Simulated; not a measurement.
Molecular dynamics on a 2×2×2 supercell (24 atoms) of Na₂S (Fm-3m), relaxed with r2SCAN. Forces come from r2SCAN: constant energy and volume (NVE), velocities drawn at 100 K, steps of 2 fs. Classical nuclei, no spin polarisation; a few dozen steps show the first response, not equilibrium.

```yaml
crystal:
  lattice:
    - [0.0, 6.5108572453, 6.5108572453]
    - [6.5108572453, 0.0, 6.5108572453]
    - [6.5108572453, 6.5108572453, 0.0]
  atoms:
    - { symbol: Na, position: [0.125, 0.125, 0.125] }
    - { symbol: Na, position: [0.375, 0.375, 0.375] }
    - { symbol: S, position: [0.0, 0.0, 0.0] }
    - { symbol: Na, position: [0.125, 0.125, 0.625] }
    - { symbol: Na, position: [0.375, 0.375, 0.875] }
    - { symbol: S, position: [0.0, 0.0, 0.5] }
    - { symbol: Na, position: [0.125, 0.625, 0.125] }
    - { symbol: Na, position: [0.375, 0.875, 0.375] }
    - { symbol: S, position: [0.0, 0.5, 0.0] }
    - { symbol: Na, position: [0.125, 0.625, 0.625] }
    - { symbol: Na, position: [0.375, 0.875, 0.875] }
    - { symbol: S, position: [0.0, 0.5, 0.5] }
    - { symbol: Na, position: [0.625, 0.125, 0.125] }
    - { symbol: Na, position: [0.875, 0.375, 0.375] }
    - { symbol: S, position: [0.5, 0.0, 0.0] }
    - { symbol: Na, position: [0.625, 0.125, 0.625] }
    - { symbol: Na, position: [0.875, 0.375, 0.875] }
    - { symbol: S, position: [0.5, 0.0, 0.5] }
    - { symbol: Na, position: [0.625, 0.625, 0.125] }
    - { symbol: Na, position: [0.875, 0.875, 0.375] }
    - { symbol: S, position: [0.5, 0.5, 0.0] }
    - { symbol: Na, position: [0.625, 0.625, 0.625] }
    - { symbol: Na, position: [0.875, 0.875, 0.875] }
    - { symbol: S, position: [0.5, 0.5, 0.5] }
kpoints:
  mp_grid: { grid: [2, 2, 2] }
hamiltonian:
  xc: r2scan
scf:
  occupations: { method: fermi_dirac, width: 0.02 }
md:
  ensemble: nve
  temperature: 100
  timestep: 2.0
  n_steps: 30
  initial_velocities: maxwell_boltzmann
  seed: 4298
```

Command: `dft run input.yaml --threads 4 --pin off --max-ram 3686MiB --backend cpu --events-out ev --progress --plain --runs-dir out`. It ended after 7.7 min on 4 threads of Intel(R) Xeon(R) Processor @ 2.50GHz (Skylake/Cascade Lake) (shared host); peak host memory 3.1 GiB.

```tsv
step	t (fs)	T (K)	free energy F from step 0 (meV/atom)	kinetic energy (meV/atom)	largest force (eV/Å)
0	0	100	0.0	12.4	0.00
1	2	99	0.1	12.3	0.04
2	4	98	0.3	12.1	0.08
3	6	96	0.6	11.8	0.13
4	8	92	1.0	11.4	0.17
5	10	88	1.5	10.9	0.21
6	12	83	2.1	10.3	0.24
7	14	77	2.8	9.6	0.28
8	16	71	3.5	8.8	0.32
9	18	65	4.3	8.1	0.35
10	20	58	5.2	7.2	0.38
11	22	52	6.0	6.4	0.41
12	24	45	6.8	5.6	0.44
13	26	39	7.6	4.8	0.46
```

The temperature goes from 100 K to 39 K in 26 fs. The atoms start on their lattice sites with kinetic energy alone, so much of it first passes into potential energy. The conserved energy stays within 0.01 meV an atom. By the last step the atoms have moved 0.07 Å in the root mean square, the drift of the whole cell taken out, 0.11 Å at most. The job's limit cut the run after 13 of 30 steps.

Positions (Å) and forces (eV/Å) at step 13:
```
Na   1.613   1.609   1.637     0.035   0.096  -0.045
Na   4.882   4.901   4.845     0.005  -0.061   0.079
S    0.031  -0.006  -0.019    -0.188   0.007   0.237
Na   4.947   4.892   1.630    -0.154  -0.072   0.017
Na   8.146   8.193   4.865    -0.015  -0.049  -0.064
S    3.231   3.274   0.011     0.185  -0.048  -0.013
Na   4.846   1.642   4.903     0.090  -0.052  -0.002
Na   8.182   4.911   8.085    -0.113  -0.035   0.188
S    3.326  -0.009   3.231    -0.327   0.006   0.235
Na   8.168   4.929   4.914    -0.007  -0.165  -0.094
Na  11.355   8.110   8.076     0.024   0.054   0.157
S    6.462   3.164   3.273     0.264   0.373  -0.038
Na   1.574   4.934   4.953     0.219  -0.207  -0.240
Na   4.857   8.131   8.221     0.033   0.011  -0.297
S   -0.031   3.220   3.213     0.129   0.129   0.107
Na   4.885   8.141   4.928    -0.037   0.058  -0.090
Na   8.137  11.429   8.234     0.014  -0.169  -0.139
S    3.264   6.536   3.305    -0.051  -0.103  -0.307
Na   4.841   4.856   8.190     0.181  -0.013  -0.248
Na   8.142   8.075  11.394     0.007   0.244  -0.010
S    3.271   3.273   6.474    -0.197   0.010   0.178
Na   8.082   8.135   8.089     0.100   0.026   0.077
Na  11.461  11.393  11.383    -0.148  -0.065   0.022
S    6.529   6.515   6.429    -0.051   0.025   0.292
```
